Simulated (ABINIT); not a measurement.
Input of an ABINIT 10.8.3 (patched build) run:

run.abi

```
# Pseudopotentials
pp_dirpath "./"
pseudos "Nb.GGA_PBE-JTH.xml, C.GGA_PBE-JTH.xml"

# Structure
acell 5.9717819488 5.9717819488 5.9717819488
rprim
     0.0000000000     0.7071067812     0.7071067812
     0.7071067812     0.0000000000     0.7071067812
     0.7071067812     0.7071067812     0.0000000000
ntypat 2
znucl 41 6
natom 2
typat 1 2
xred
     0.0000000000     0.0000000000     0.0000000000
     0.5000000000     0.5000000000     0.5000000000

# Plane-wave basis
ecut 20.0
pawecutdg 40.0

# k points
kptopt 1
ngkpt 13 13 13
nshiftk 1
shiftk 0.0 0.0 0.0

# Exchange and correlation
ixc -116133

# Bands and occupations
nband 13
occopt 3
tsmear 0.05 eV

# SCF cycle
nstep 100
tolvrs 1.0e-9

# Output
iomode 3
prtwf 0
prtden 0
prteig 0
prtebands 0
enunit 2
```

Potentials or basis: JTH PAW PBE v2.0.

Command:

```sh
$ abinit run.abi > log 2>&1
```

(1) Predict the band gap on the k mesh.

(2) Predict the pressure.

Results:

(1) none (metal or under the smearing width).

(2) -4.6 GPa.

Caveat: the PAW data sets were made with another functional, which shifts forces and pressure a little.

Run time: the PBEsol single point behind this (2 atoms in its input) needed 24 s on one thread of Arm Neoverse V2. The host was shared, so the time is rough.
